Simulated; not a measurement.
## Notes on ZrRu

```yaml
crystal:
  lattice:
    - [3.22473, 0.00000, 0.00000]
    - [0.00000, 3.22473, 0.00000]
    - [0.00000, 0.00000, 3.22473]
  atoms:
    - { symbol: Ru, position: [0.00000, 0.00000, 0.00000] }
    - { symbol: Zr, position: [0.50000, 0.50000, 0.50000] }
```

Level: r2SCAN, no spin polarisation; 500 eV; 8×8×8 Γ-centred mesh; fermi-dirac occupations (width 0.0198 eV); the program, fixed geometry.

(1) Give the Bader charges.

(2) Is the cell too large or too small?

(3) Metal or insulator?

(4) Are the atoms at rest?

Origin: a database entry at a rescaled volume.

## Answers

(1) Bader charges in e: Zr +1.51, Ru -1.51. In the mean Zr gives up most and Ru takes most.

(2) The pressure is 5.7 GPa (compression positive), so with the atoms held at these fractions the cell would first expand.

(3) It is a metal, with about 0.53 states/eV a cell as the mean within 0.25 eV of the Fermi level, mostly Zr d (48 %) and Ru d (39 %).

(4) The forces vanish by the symmetry of the sites.

The run behind this (2 atoms in its input) took 9.8 s of wall time on one thread (processor not recorded). The program was a development build.
